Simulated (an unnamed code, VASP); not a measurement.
# One calculation of BiSe, two programs

INCAR

```
SYSTEM = BiSe
PREC = Accurate
ENCUT = 600
EDIFF = 1E-7
ISMEAR = 0
SIGMA = 0.1
LREAL = .False.
LASPH = .True.
NELM = 100
ALGO = Fast
ISIF = 3
LWAVE = .False.
LCHARG = .False.
GGA = PE
IBRION = 2
NSW = 70
EDIFFG = -0.02
```

Contents of KPOINTS:

```
regular mesh
0
Gamma
  16 16 16
  0 0 0
```

Contents of POSCAR:

```
BiSe
1.0
    0.0000000000      3.0827450759      3.0827450759
    3.0827450759      0.0000000000      3.0827450759
    3.0827450759      3.0827450759      0.0000000000
Bi Se
1 1
Direct
    0.0000000000      0.0000000000      0.0000000000
    0.5000000000      0.5000000000      0.5000000000
```

Input for the unnamed code:

```yaml
crystal:
  lattice:
    - [0.0, 3.0827450759, 3.0827450759]
    - [3.0827450759, 0.0, 3.0827450759]
    - [3.0827450759, 3.0827450759, 0.0]
  atoms:
    - { symbol: Bi, position: [0.0, 0.0, 0.0] }
    - { symbol: Se, position: [0.5, 0.5, 0.5] }
basis:
  ecutwfc: 420
kpoints:
  mp_grid: { grid: [16, 16, 16] }
hamiltonian:
  xc: pbe
scf:
  occupations: { method: gaussian, width: 0.1 }
output:
  forces: true
  stress: true
  eigenvalues: true
relax:
  adjacent_minimum: "off"
  f_tol: 0.02
  max_steps: 50
  cell: { stress_tol: 0.1 }
```

Measurements of this composition are mostly on another form, of space group No. 164.

Alike in both runs: task relaxation of cell and atoms; functional PBE; k mesh 16 × 16 × 16; occupations gaussian, width 0.1 eV; no spin polarisation.

```csv
,VASP,unnamed code
version,VASP 6.6.1,unnamed code
potentials or method,"VASP PAW PBE potentials, release 64 (Bi_d, Se)","scalar-relativistic, plane waves, PAW"
plane-wave cutoff (eV),600,420
valence electrons in the cell,21,31
```

|  | VASP | unnamed code | unnamed code less VASP |
| --- | --- | --- | --- |
| gap on the k mesh at the Fermi level, each at its own relaxed structure (eV) | none | none | - |
| relaxed volume (Å³/atom) | 29.30 | 29.30 | 0.000 |
| relaxed cell length with the largest relative difference (Å) | 4.360 | 4.360 | 0.0000 |

A gap of «none» marks a metal or a gap that the smearing closes. The two sets of potentials don't hold the same shells in valence.

Caveats: the relaxation stopped at its first step, so nothing moved; spin-orbit coupling is left out, which moves the levels of the heavy elements.

How long it took:

|  | unnamed code | VASP |
| --- | --- | --- |
| wall time | 20 s | not given |
| run on | 1 thread | 1 core |
| processor | Arm Neoverse V1 | Intel Xeon 6975P-C (Granite Rapids) |
| launch command | `dft run input.yaml --threads 1 --pin off --max-ram 2560MiB --backend cpu --events-out ev --progress --plain --runs-dir out` | `mpirun -np 1 vasp_std > vasp.out` |

Each time is that of a single run on a shared host, so it is rough. The unnamed code's time covers its whole relaxation, of 2 steps. The unnamed code was a development build.
